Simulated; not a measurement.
# AgBr (database structure): how the settings move a single-point run

Aim: see which settings change the result for AgBr (database structure), by how much, and at what cost.

The COD entry's cell or inner coordinates are ideal or old and differ from later refinements, so a difference from it is no clean test against experiment.

Program: an electronic-structure code. Level of theory: reference: DFT PBE, plane waves, PAW, scalar-relativistic, no spin polarisation. These are calculated values, not measurements.

1 further run of the same task is left out (it didn't finish).

**Experimental background.**

The firmest quantities here are the spin-orbit separations in X-ray photoemission from powders, since a rigid shift of the energy scale leaves them unchanged. The Br 3d separation is about 1.1 eV in a hydrothermal powder with metallic silver at its surface [4] and about 1.2 eV in solvothermal microcrystals made from LiBr with PVP [3]. The latter also give an Ag 3d separation of 6.0 eV [3].

The absolute Br 3d₅/₂ and 3d₃/₂ binding energies differ more: 67.9 and 69.0 eV for the hydrothermal powder [4], against 66.8 and 68.0 eV for the microcrystals, referred to C 1s at 284.6 eV [3]. Charge referencing may account for much of the offset. On the same scale, the microcrystals give Ag 3d₅/₂ at 367.5 eV and 3d₃/₂ at 373.5 eV, assigned to Ag⁺ in AgBr or Ag₂O [3]. The spin-orbit labels printed in [3] are interchanged and are corrected here.

For the optical gap, an absorption edge near 470 nm in precipitated particles converts to 2.64 eV [2], close to the usual indirect gap of about 2.6 eV. Lattice vibrations lower this gap relative to a static-lattice calculation.

Two gap values are more doubtful. Diffuse reflectance of microcrystals made from KBr gives about 2.40 eV [3], which is low for AgBr. A Tauc plot of (Ahν)² for a precipitated powder gives 2.60 eV [1], but that form presumes direct transitions, which in AgBr begin far higher.

Sources

[1] "Hydrothermal and Co-Precipitation Combined with Photo-Reduced Preparation of Ag/AgBr/MgBi2O6 Composites for Visible Light Degradation Toward Organics" (2024, doi:10.3390/nano14231865)
[2] "Magnetically Separable Fe3O4/AgBr Hybrid Materials: Highly Efficient Photocatalytic Activity and Good Stability" (2015, doi:10.1186/s11671-015-0952-x)
[3] "Shape tailoring of AgBr microstructures: effect of the cations of different bromide sources and applied surfactants" (2021, doi:10.1039/d0ra09144h)
[4] "Photocatalytic degradation of 2,4-dichlorophenol using nanomaterials silver halide catalysts" (2024, doi:10.1007/s11356-024-31921-1)

The runs below aren't set against these values.

## 1. Starting point

It takes space group Fm-3m (No. 225, cubic). Conventional cell: a = 5.798 Å, b = 5.798 Å, c = 5.798 Å, α = 90.00°, β = 90.00°, γ = 90.00°. Ag (site symmetry m-3m) is surrounded by 6 Br at 2.90 Å. Around Br (site symmetry m-3m) lie 6 Ag at 2.90 Å.

Coordinates:

```cif
data_structure
_symmetry_space_group_name_H-M 'Fm-3m'
_symmetry_Int_Tables_number 225
_cell_length_a 5.7980
_cell_length_b 5.7980
_cell_length_c 5.7980
_cell_angle_alpha 90.000
_cell_angle_beta 90.000
_cell_angle_gamma 90.000
_cell_volume 194.91
loop_
_atom_site_label
_atom_site_type_symbol
_atom_site_symmetry_multiplicity
_atom_site_Wyckoff_symbol
_atom_site_fract_x
_atom_site_fract_y
_atom_site_fract_z
_atom_site_occupancy
Ag1 Ag 4 a 0.00000 0.00000 0.00000 1
Br1 Br 4 b 0.50000 0.00000 0.00000 1
```

## 2. Baseline

The input, input.yaml:

```yaml
crystal:
  lattice:
    - [0.0, 2.899014, 2.899014]
    - [2.899014, 0.0, 2.899014]
    - [2.899014, 2.899014, 0.0]
  atoms:
    - { symbol: Ag, position: [0.0, 0.0, 0.0] }
    - { symbol: Br, position: [0.5, 0.5, 0.5] }
  symmetry: { tolerance: 0.0003 }
kpoints:
  mp_grid: { grid: [5, 5, 5], shift: [0, 0, 0] }
magnetization:
  spin_polarized: false
scf:
  occupations: { method: fermi_dirac }
hamiltonian:
  pseudopotentials: { kind: paw }
  xc: pbe
basis:
  ecutwfc: 420
output:
  forces: true
  stress: true
  eigenvalues: true
  write_density: true
  write_potential: true
  elf: true
  volumetric_format: npy
```

Run with:

```sh
$ dft run input.yaml --threads 1 --pin off --max-ram 2560MiB --backend cpu --events-out ev --progress --plain --runs-dir out
```

Log (excerpt; [...] marks lines left out):

```text
Warning: RAYON_NUM_THREADS=1 ignored (pool sized by the plan → 1); use --threads N
[...]
Pseudopotentials: kind: paw
Pseudopotential: Ag, paw, valence charge 19, recommended cutoff 420 eV (normal), Ag.paw
Pseudopotential: Br, paw, valence charge 7, recommended cutoff 420 eV (normal), Br.paw
Functional definition: PBE
[...]
Crystal: 2 atoms, lattice volume = 48.728 Å³
Basis set: ecut = 420 eV, 941 PW (Γ), exchange–correlation on 60×60×60 points (8 copies of the dense FFT grid, shifted against one another)
Bands: 17, of which v1, the nominal top of the filled ones, is band 13 counted from 1 (12 counted from 0)
Symmetry: 48 space group operations
Space group: Fm-3m (ITA 225), of the structure as read, at distance tolerance 1.1e-3 Å
k-points: 10 of 125
[...]
SCF iter   1: F=—  HF=-10374.357321 eV  |F-HF|=—  |Δ(HF+E_count)|=         —  Δρ=2.99e-4  dr2=1.43e-5  ethr=1.77e-3  ⟨swp⟩=5.6  Hψ=793  notcnv=0
[...]
SCF iter   6: F=-10374.359013 eV  HF=-10374.359013 eV  |F-HF|=1.92e-9  |Δ(HF+E_count)|=   1.22e-8  Δρ=2.29e-6  dr2=1.18e-9  ethr=8.63e-11  ⟨swp⟩=6.5  Hψ=1097  notcnv=0
[...]
SCF converged after 6 iterations
Free energy (F): -10374.359013 eV
[...]
E sigma→0 (E₀):  -10374.358246 eV
Entropy (-TS):   -0.001533 eV (-0.767 meV/atom)
Fermi energy:    8.161158 eV
[...]
--- Forces (eV/Å), atoms counted from 1 ---
  atom   1  Ag    -0.00000000    -0.00000000     0.00000000
  atom   2  Br     0.00000000    -0.00000000    -0.00000000
[...]
--- Stress (GPa, compression-positive) ---
        0.966632       0.000000       0.000000
        0.000000       0.966632       0.000000
        0.000000      -0.000000       0.966632
  P = ⅓ Tr σ = 0.9666 GPa (9.666 kbar)
--- Band table (eV; the first three rows and the last of 10) ---
  k-point 0: bands = ["-82.2872", "-45.8178", "-45.8178", "-45.8178", "-7.1785", "5.0346", "5.0346", "5.0352", "5.0352", "5.0352", "5.8854", "5.8854", "5.8854", "8.3902", "17.6418", "17.6418", "17.6418"]
[...]
```

Run time: 0.82 s. Hardware: 1 thread of Intel Xeon 6975P-C (Granite Rapids), shared host; peak memory 0.4 GiB.

## 3. Changed: hubbard.sites [{species: Ag, l: d, u_eff: 3.0}], hubbard.double_counting fll

Edit input.yaml of step 2 so:

```diff
@@ -18,2 +18,3 @@
   xc: pbe
+  hubbard: { sites: [{ species: Ag, l: d, u_eff: 3.0 }], double_counting: fll }
 basis:
```

Run with:

```sh
$ dft run input.yaml --threads 1 --pin off --max-ram 2560MiB --backend cpu --events-out ev --progress --plain --runs-dir out
```

Log (excerpt; [...] marks lines left out):

```text
Warning: RAYON_NUM_THREADS=1 ignored (pool sized by the plan → 1); use --threads N
Ag: projections on atomic orbitals take those of the free atom [Ar 3d10] 4s2 4p6 4d10 5s1, of charge +0.00 (hamiltonian.pseudopotentials.projection_atoms); the dataset's partial waves leave at most 1.2e-5 of an orbital's norm unspanned inside its sphere
Br: projections on atomic orbitals take those of the free atom [Ar 3d10] 4s2 4p5, of charge +0.00 (hamiltonian.pseudopotentials.projection_atoms); the dataset's partial waves leave at most 2.8e-6 of an orbital's norm unspanned inside its sphere
[...]
[... 4 set-up lines as earlier in the session ...]
[...]
Crystal: 2 atoms, lattice volume = 48.728 Å³
[...]
SCF iter   8: F=-10374.309287 eV  HF=-10374.309287 eV  |F-HF|=1.72e-9  |Δ(HF+E_count)|=   2.49e-8  Δρ=2.11e-6  dr2=1.88e-9  ethr=3.85e-10  ⟨swp⟩=9.0  Hψ=1112  notcnv=0
[...]
SCF converged after 8 iterations
Free energy (F): -10374.309287 eV
[...]
E sigma→0 (E₀):  -10374.309170 eV
Entropy (-TS):   -0.000234 eV (-0.117 meV/atom)
Fermi energy:    7.942732 eV
[...]
--- Forces (eV/Å), atoms counted from 1 ---
  atom   1  Ag    -0.00000000    -0.00000000    -0.00000000
  atom   2  Br     0.00000000    -0.00000000     0.00000000
[...]
--- Stress (GPa, compression-positive) ---
        1.429972       0.000000      -0.000000
        0.000000       1.429972       0.000000
       -0.000000       0.000000       1.429972
  P = ⅓ Tr σ = 1.4300 GPa (14.300 kbar)
--- Band table (eV; the first three rows and the last of 10) ---
  k-point 0: bands = ["-82.1899", "-45.7255", "-45.7255", "-45.7255", "-7.1785", "3.6104", "3.6104", "3.6104", "3.6256", "3.6256", "5.8844", "5.8844", "5.8844", "8.4041", "17.6464", "17.6464", "17.6464"]
[...]
Occupation matrices written to <dir>
```

Wall time 1.5 s (1 thread of Intel Xeon 6975P-C (Granite Rapids), shared host); peak memory 0.38 GiB.

Changing the Hubbard U moves the energy by +24.9 meV/atom, and the pressure goes from 1.0 to 1.4 GPa and the gap on the mesh goes from 0.81 to 1.26 eV. The U term adds an energy of its own, so the shift says nothing about which run is better. U shifts the shell's levels, filled ones down and empty ones up, which widens the gap here. Cost: 8 SCF cycles against 6.

## 4. Changed: occupations.method tetrahedron_uncorrected, preconditioner kerker, dispersion d4

Edit input.yaml of step 2 so:

```diff
@@ -14,3 +14,4 @@
 scf:
-  occupations: { method: fermi_dirac }
+  occupations: { method: tetrahedron_uncorrected }
+  mixing: { preconditioner: kerker }
 hamiltonian:
@@ -18,2 +19,3 @@
   xc: pbe
+  dispersion: d4
 basis:
@@ -24,5 +26 @@
   eigenvalues: true
-  write_density: true
-  write_potential: true
-  elf: true
-  volumetric_format: npy
```

Run with:

```sh
$ dft run input.yaml --threads 1 --pin off --max-ram 2560MiB --backend cpu --events-out ev --progress --plain --runs-dir out
```

Log (excerpt; [...] marks lines left out):

```text
Warning: RAYON_NUM_THREADS=1 ignored (pool sized by the plan → 1); use --threads N
[...]
[... 4 set-up lines as earlier in the session ...]
[...]
Crystal: 2 atoms, lattice volume = 48.728 Å³
Basis set: ecut = 420 eV, 941 PW (Γ), exchange–correlation on 60×60×60 points (8 copies of the dense FFT grid, shifted against one another)
Bands: 17, of which v1, the nominal top of the filled ones, is band 13 counted from 1 (12 counted from 0)
[... 2 set-up lines as earlier in the session ...]
k-points: 10 of 125
[...]
SCF iter   1: F=—  HF=-10375.083821 eV  |F-HF|=—  |Δ(HF+E_count)|=         —  Δρ=2.90e-4  dr2=1.47e-5  ethr=1.77e-3  ⟨swp⟩=5.1  Hψ=837  notcnv=0
[...]
SCF iter   6: F=-10375.085513 eV  HF=-10375.085513 eV  |F-HF|=2.14e-9  |Δ(HF+E_count)|=   6.99e-8  Δρ=3.88e-6  dr2=6.21e-9  ethr=3.85e-10  ⟨swp⟩=4.6  Hψ=568  notcnv=0
[...]
SCF converged after 6 iterations
Free energy (F): -10375.085513 eV
[...]
E sigma→0 (E₀):  -10375.085513 eV
Fermi energy:    7.579515 eV
[...]
--- Forces (eV/Å), atoms counted from 1 ---
  atom   1  Ag     0.00000000    -0.00000000    -0.00000000
  atom   2  Br     0.00000000     0.00000000    -0.00000000
[...]
--- Stress (GPa, compression-positive) ---
       -1.355385       0.000000       0.000000
        0.000000      -1.355385       0.000000
        0.000000      -0.000000      -1.355385
  P = ⅓ Tr σ = -1.3554 GPa (-13.554 kbar)
--- Band table (eV; the first three rows and the last of 10) ---
  k-point 0: bands = ["-82.2853", "-45.8160", "-45.8160", "-45.8160", "-7.1776", "5.0359", "5.0359", "5.0363", "5.0363", "5.0363", "5.8862", "5.8862", "5.8862", "8.3908", "17.6423", "17.6423", "17.6423"]
[...]
```

Run time: 0.62 s. Hardware: 1 thread of Intel Xeon 6975P-C (Granite Rapids), shared host; peak memory 0.39 GiB.

The energy moves by -363.6 meV/atom, nearly all of it the dispersion term itself (-363.4 meV/atom); that offset belongs to the model and is no gain or loss of stability; the pressure goes from 1.0 to -1.4 GPa.

## 5. Changed: scf.algorithm direct_min

Edit input.yaml of step 2 so:

```diff
@@ -15,2 +15,3 @@
   occupations: { method: fermi_dirac }
+  algorithm: direct_min
 hamiltonian:
@@ -24,5 +25 @@
   eigenvalues: true
-  write_density: true
-  write_potential: true
-  elf: true
-  volumetric_format: npy
```

Run with:

```sh
$ dft run input.yaml --threads 1 --pin off --max-ram 2560MiB --backend cpu --events-out ev --progress --plain --runs-dir out
```

Log (excerpt; [...] marks lines left out):

```text
Warning: RAYON_NUM_THREADS=1 ignored (pool sized by the plan → 1); use --threads N
[...]
[... 4 set-up lines as earlier in the session ...]
[...]
Crystal: 2 atoms, lattice volume = 48.728 Å³
Basis set: ecut = 420 eV, 941 PW (Γ), exchange–correlation on 60×60×60 points (8 copies of the dense FFT grid, shifted against one another)
Bands: 17, of which v1, the nominal top of the filled ones, is band 13 counted from 1 (12 counted from 0)
[... 2 set-up lines as earlier in the session ...]
k-points: 10 of 125
[...]
SCF iter   1: F=—  HF=-10374.358489 eV  |F-HF|=—  |Δ(HF+E_count)|=         —  Δρ=3.78e-4  dr2=2.70e-5  ethr=1.77e-3  ⟨swp⟩=7.2  Hψ=731  notcnv=0
[...]
SCF converged after 4 iterations
Stability not checked: this state was not tested for a lower state beside it, because a direct minimisation reached the state, and no test of it is asked (direct_minimisation; see scf.lower_state_search)
Free energy (F): -10374.359013 eV
[...]
E sigma→0 (E₀):  -10374.358246 eV
Entropy (-TS):   -0.001533 eV (-0.767 meV/atom)
Fermi energy:    8.161161 eV
[...]
--- Forces (eV/Å), atoms counted from 1 ---
  atom   1  Ag     0.00000000    -0.00000000    -0.00000000
  atom   2  Br     0.00000000     0.00000000     0.00000000
[...]
--- Stress (GPa, compression-positive) ---
        0.966599       0.000000       0.000000
       -0.000000       0.966599       0.000000
       -0.000000       0.000000       0.966599
  P = ⅓ Tr σ = 0.9666 GPa (9.666 kbar)
--- Band table (eV; the first three rows and the last of 10) ---
  k-point 0: bands = ["-82.2872", "-45.8177", "-45.8177", "-45.8177", "-7.1785", "5.0346", "5.0346", "5.0352", "5.0352", "5.0352", "5.8854", "5.8854", "5.8854", "8.3902", "17.6418", "17.6418", "17.6418"]
[...]
```

Run time: 0.99 s. Hardware: 1 thread of Intel Xeon 6975P-C (Granite Rapids), shared host; peak memory 0.4 GiB.

The changed solver doesn't alter the result here (within 0.5 meV/atom).

## 6. Side by side

| run | ending | energy change | pressure (GPa) | gap (eV) | force (eV/Å) | cycles | time |
| --- | --- | --- | --- | --- | --- | --- | --- |
| reference | converged | 0 | 1.0 | 0.81 | 0.00 | 6 | 0.82 s |
| 1: hubbard.sites [{species: Ag, l: d, u_eff: 3.0}], hubbard.double_counting fll | converged | +24.9 meV/atom (U changed: no physical gain or loss) | 1.4 | 1.26 | 0.00 | 8 | 1.5 s |
| 2: occupations.method tetrahedron_uncorrected, preconditioner kerker, dispersion d4 | converged | -363.6 meV/atom (σ→0) (offset of the dispersion model) | -1.4 | 0.81 | 0.00 | 6 | 0.62 s |
| 3: scf.algorithm direct_min | converged | 0.0 meV/atom | 1.0 | 0.81 | 0.00 | 4 | 0.99 s |

Times don't compare one to one where runs were asked for different outputs or read a saved state (see the inputs); cycles may leave out searches for a lower state.

Residual by cycle in the longest SCF loop of each run; runs are numbered as in the table. The quantity is the density residual dr2, in eV.

```
cycle  reference    run 1   run 2    run 3
    1     1.4e-5     1.15  1.5e-5   2.7e-5
    2     9.5e-6    0.222  9.3e-6   1.5e-5
    3     5.2e-6  0.00386  2.6e-6   3.6e-6
    4     2.1e-7   7.4e-4  5.4e-7  4.2e-10
    5     2.2e-8   3.9e-5  1.1e-7        -
    6     1.2e-9   3.9e-6  6.2e-9        -
    7          -   1.1e-7       -        -
    8          -   1.9e-9       -        -
```

«scf.algorithm direct_min» leaves the energy as it was. A changed U is a change of model: its shifts are not errors of convergence.
